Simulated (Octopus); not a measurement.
ScCd: single point with PBE

The system is ScCd.

```
Cd Sc
1.0
     3.52626    0.00000    0.00000
     0.00000    3.52626    0.00000
     0.00000    0.00000    3.52626
Cd Sc
1 1
Direct
  0.00000 0.00000 0.00000
  0.50000 0.50000 0.50000
```

The cell comes from a database or a generator and needn't be the stable form of this composition.

* Program: Octopus 16.4
* Task: single point
* Functional: PBE
* Potentials or basis: pseudodojo_pbe (PseudoDojo 0.5, PBE)
* Grid spacing: 0.107 Å
* k mesh: 8 × 8 × 8
* Occupations: fermi-dirac, width 0.05 eV
* Spin: no spin polarisation

The band gap on the k mesh is none (metal or under the smearing width).

Levels at points of the mesh, in eV from the Fermi level:
```csv
k point,band 14,band 15,band 16,band 17,band 18,band 19
"(0.00, 0.00, 0.00)",-7.33,0.15,0.15,2.39,2.39,2.39
"(0.50, 0.00, 0.00)",-4.22,-3.59,0.16,0.94,0.94,2.31
"(0.50, 0.50, 0.00)",-3.11,-0.80,-0.80,0.23,1.84,1.84
"(0.50, 0.50, 0.50)",-1.51,-1.51,-1.51,1.24,3.00,3.01
```

Run time: 9.2 min on 1 thread of Arm Neoverse V1, on a shared host, peak memory 1.3 GiB.
